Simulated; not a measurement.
**FeNi: one input, then a changed one**

The geometry is COD entry 9010017, unchecked; take it as a test cell. The listed cell was then made from it by scaling, straining or moving an atom.

First run: DFT, PBE, PAW with the program's default frozen-core files, scalar-relativistic.

Command: `dft run input.yaml --threads 1 --pin off --max-ram 3072MiB --backend cpu --events-out ev --progress --plain --runs-dir out` The run took 90 s on 1 thread of Arm Neoverse N1, on a shared host.

```yaml
crystal:
  lattice:
    - [2.507412392, 0.0, 0.0]
    - [0.0, 2.507412392, 0.0]
    - [0.0, 0.0, 3.5458157079]
  atoms:
    - { symbol: Fe, position: [0.0, 0.0, 0.0], spin: 3.0 }
    - { symbol: Ni, position: [0.5, 0.5, 0.5], spin: 1.5 }
magnetization:
  spin_polarized: true
kpoints:
  mp_grid: { grid: [13, 13, 9] }
scf:
  occupations: { method: fermi_dirac, width: 0.05 }
hamiltonian:
  xc: pbe
  pseudopotentials: { kind: paw }
output:
  forces: true
  stress: true
  efg: { contact_densities: true }
  write_density: true
  write_potential: true
  elf: true
  volumetric_format: npy
relax:
  f_tol: 0.005
  max_steps: 80
  cell: {}
```

Result: converged; relaxed volume 11.306 Å³/atom; moment 3.24 μB; 41 SCF iterations in all.

A second input differs as follows:

```diff
@@ -13,4 +13,5 @@
 scf:
   occupations: { method: fermi_dirac, width: 0.05 }
+  max_iter: 100
 hamiltonian:
   xc: pbe
@@ -20,11 +21,7 @@
   stress: true
   efg: { contact_densities: true }
-  write_density: true
-  write_potential: true
-  elf: true
-  volumetric_format: npy
 relax:
-  f_tol: 0.005
-  max_steps: 80
+  f_tol: 1.0e-09
+  max_steps: 30
   cell: {}
```

Does the change harm the result?

Not here: the run converged; energy at zero smearing 0.0 meV/atom from the first run; relaxed volume 11.306 Å³/atom; moment 3.24 μB; 41 SCF iterations in all, so the odd setting did no harm in this case.
